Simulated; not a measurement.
**Li3BiP2O8 — ²⁰⁹Bi NMR of the central transition**

Cell: a Materials Project structure (computed, not necessarily an observed phase), atoms as given.

Space group C2/m (No. 12); a = 8.6889, b = 5.7416, c = 6.3810 Å, β = 92.16°.

| site | Wyckoff | site symmetry | x | y | z |
| --- | --- | --- | --- | --- | --- |
| Li1 | 4i | m | 0.6593 | 0.0000 | 0.7952 |
| Li2 | 2a | 2/m | 0.0000 | 0.0000 | 0.0000 |
| Bi | 2c | 2/m | 0.0000 | 0.0000 | 0.5000 |
| P | 4i | m | 0.6437 | 0.0000 | 0.2552 |
| O7 | 4i | m | 0.2362 | 0.0000 | 0.9130 |
| O8 | 4i | m | 0.2771 | 0.0000 | 0.5184 |
| O9 | 8j | 1 | 0.5322 | 0.7841 | 0.2334 |

One atom of each set is listed; the run and its k-mesh use a cell of 14 atoms with edges of 5.21, 5.21, 6.38 Å.

The numbers come from a DFT calculation (PBE, plane waves and PAW, scalar-relativistic, 420 eV cutoff, Γ-centred 4×4×3 k-points, Fermi–Dirac smearing 0.02 eV).

²⁰⁹Bi has I = 9/2 and Q = -516.0 mb (Pyykkö 2018); at 35.2 T its Larmor frequency is ν₀ = 245.1 MHz (from the bare nuclear moment; shielding lowers the observed one by a per cent or two). Only the quadrupole interaction is simulated: positions count from each site's isotropic chemical shift, and shift anisotropy, dipolar and J coupling are left out.

(1) Give C_Q, η, the quadrupolar product P_Q = |C_Q|(1 + η²/3)^½, the second-order isotropic shift and the breadth of the pattern (static powder) for each Bi site.

Results:

(1) 

```json
{"site": "Bi", "first shell": "6 O at 2.38–2.41 Å", "C_Q (MHz)": "-171", "η": "0.39", "P_Q (MHz)": "175", "δ_QIS (ppm)": "-708", "breadth (kHz)": "1159"}
```

δ_QIS = −(ν_Q²/30ν₀²)[I(I+1) − 3/4](1 + η²/3) × 10⁶ ppm with ν_Q = 3|C_Q|/[2I(2I−1)]; it falls as 1/B₀² in ppm, and the breadth as 1/B₀ in kHz.

The largest force is 0.7 eV/Å, so the atoms aren't at the calculated equilibrium and relaxing them would move these values. Spin–orbit coupling is left out, which by the program's warning shifts gradients at and beside heavy atoms such as Bi by some per cent, and by up to a factor of two. Newer work puts Q(²⁰⁹Bi) near −420 mb, which would lower these couplings by about a fifth.

Hardware: 1 thread of Arm Neoverse V2 (aarch64; 8 cores open to the job, memory cap 2.5 GiB, no GPU), a shared host with a load of 0.6 a core. Wall time 14 s, CPU time 14 s, peak memory 0.53 GiB.
